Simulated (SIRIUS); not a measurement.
TiRu:

```xyz
2
Lattice="3.0670 0.0000 0.0000 0.0000 3.0670 0.0000 0.0000 0.0000 3.0670" Properties=species:S:1:pos:R:3 pbc="T T T"
Ru    0.0000    0.0000    0.0000
Ti    1.5335    1.5335    1.5335
```

* Program: SIRIUS 7.10.0
* Task: single point
* Functional: PBE
* Potentials or basis: PseudoDojo 0.4.1 PBE standard (scalar relativistic)
* Cutoff: 1152 eV
* Density cutoff: 4606 eV
* k mesh: 9 × 9 × 9
* Occupations: fermi-dirac, width 0.05 eV
* Spin: no spin polarisation

On this cell: pressure 3.4 GPa; largest force zero by symmetry; band gap on the k mesh none (metal or under the smearing width).

The same run follows on a disturbed copy (atoms moved at random, drawn with an rms of 0.05 Å):

```xyz
2
Lattice="3.0670 0.0000 0.0000 0.0000 3.0670 0.0000 0.0000 0.0000 3.0670" Properties=species:S:1:pos:R:3 pbc="T T T"
Ru   -0.0343    0.0528   -0.0056
Ti    1.4924    1.4920    1.5367
```

Task: What does the disturbed cell give?

Result: The energy (extrapolated to zero smearing) moves by +13.4 meV/atom; pressure 4.0 GPa; largest force 0.573 eV/Å; band gap on the k mesh none (metal or under the smearing width).

Forces on the atoms (eV/Å):
```
Ru  -0.041 -0.569  0.054
Ti   0.041  0.569 -0.054
```

Stress tensor (GPa, compression positive):
```
 4.10  0.03  0.00
 0.03  3.83 -0.04
 0.00 -0.04  4.09
```

Time and hardware: of two timed runs behind this (PBE single point; inputs of 2 atoms), the shorter took 44 s of wall time and the longer 9.4 min, on one thread of Arm Neoverse V1 or Arm Neoverse V2. The hosts were shared, so the times are rough.
